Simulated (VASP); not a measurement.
Runs of VASP 6.6.1 on BaO. The structure is hexagonal, space group P6_3/mmc (No. 194). The conventional cell has a = 3.783 Å, b = 3.783 Å, c = 6.583 Å, α = 90.00°, β = 90.00°, γ = 120.00°. Around Ba (site symmetry -6m2) lie 6 O at 2.73 Å. Around O (site symmetry -3m) lie 6 Ba at 2.73 Å. The cell comes from a database or a generator and needn't be the stable form of this composition.

| potentials or basis | k mesh | cutoff (eV) | smearing | gap on the mesh (eV) | pressure (GPa) |
| --- | --- | --- | --- | --- | --- |
| VASP PAW PBE potentials, release 64 (Ba_sv, O) | 9 × 9 × 4 | 520 | gaussian 0.5 eV | 2.34 | 0.1 |
| VASP PAW PBE potentials, release 64 (Ba_sv, O) | 9 × 9 × 4 | 700 | gaussian 0.02 eV | 2.34 | (a) |
| VASP PAW PBE potentials, release 64 (Ba_sv, O_h) | 9 × 9 × 4 | 900 | gaussian 0.02 eV | 2.34 | -0.2 |
| VASP PAW PBE potentials, release 64 (Ba_sv, O) | 12 × 12 × 6 | 520 | gaussian 0.02 eV | 2.30 | 0.1 |

Alike in all rows: task single point; level PBEsol; no spin polarisation; cell as given.

Q: Estimate the missing entries.

A: (a) 0.0.

Caveats: the PAW data sets were made with another functional, which shifts forces and pressure a little; spin-orbit coupling is left out, which moves the levels of the heavy elements; an odd mesh through Γ misses points on the zone boundary, where band edges often lie (some runs); the cutoff is under 1.25 times the usual one of these potentials, so pressure, stress and relaxed cells hold a basis-set (Pulay) error (some runs).

A k mesh can miss the band edges, and the runs leave out spin-orbit coupling on Ba.

Timing: 4 timed runs behind this (PBEsol single point; inputs of 4 atoms) took 1.7 to 5 min of wall time each, on one MPI rank of AMD EPYC 9R45 (Zen 5). Launch command: `mpirun -np 1 vasp_std > vasp.out`. The hosts were shared, so the times are rough.
